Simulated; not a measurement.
The system is Te2W.

```
CELL_PARAMETERS angstrom
3.56155 0.00000 0.00000
-1.78077 3.08439 0.00000
0.00000 0.00000 14.84723
ATOMIC_POSITIONS crystal
W 0.66667 0.33333 0.75000
W 0.33333 0.66667 0.25000
Te 0.33333 0.66667 0.62918
Te 0.66667 0.33333 0.37082
Te 0.66667 0.33333 0.12918
Te 0.33333 0.66667 0.87082
```

Measurements of this composition are mostly on another form, of space group No. 31.

```yaml
Program: an electronic-structure code
Task: relaxation of cell and atoms
Functional: PBE
Potentials_or_basis: built-in PAW
Cutoff: "420 eV (not typed: the program's choice for these potentials)"
k_mesh: 9 × 9 × 2
Occupations: fermi-dirac, width 0.05 eV
Spin: no spin polarisation
```

At the start: volume 27.18 Å³/atom.

Question: How do energy, volume and symmetry change on relaxing?

Answer: It ends after 7 steps and the volume is 28.20 Å³/atom (+3.7 %); space group P6_3/mmc (No. 194, to 0.05 Å).

The path:
| step | energy change (eV) | largest force (eV/Å) | volume (Å³) |
| --- | --- | --- | --- |
| 1 | 0.0000 | 0.2724 | 163.10 |
| 2 | -0.0118 | 0.0207 | 164.53 |
| 3 | -0.0130 | 0.0131 | 165.38 |
| 4 | -0.0140 | 0.0104 | 168.06 |
| 5 | -0.0140 | 0.0005 | 168.71 |
| 6 | -0.0139 | 0.0003 | 169.21 |
| 7 | -0.0151 | 0.0002 | 169.21 |

Final structure:
```xyz
6
Lattice="3.5594 0.0000 0.0000 -1.7797 3.0825 0.0000 0.0000 0.0000 15.4219" Properties=species:S:1:pos:R:3 pbc="T T T"
W     1.7797    1.0275   11.5664
W     0.0000    2.0550    3.8555
Te    0.0000    2.0550    9.7523
Te    1.7797    1.0275    5.6696
Te    1.7797    1.0275    2.0414
Te    0.0000    2.0550   13.3805
```

Caveat: the plane-wave basis is chosen anew once the cell has moved, so the energies of steps on either side of that aren't comparable; this functional lacks dispersion, which binds the layers, so the pressure and a relaxed spacing across them are unreliable.

Run time: a run of the PBE cell relaxation behind this (6 atoms in its input) took 61 s of wall time on one thread of Intel Xeon at 2.3 GHz, with a peak memory of 0.54 GiB. Command: `dft run input.yaml --threads 1 --pin off --max-ram 3584MiB --backend cpu --events-out ev --progress --plain --runs-dir out`. The host was shared, and the program was a development build.
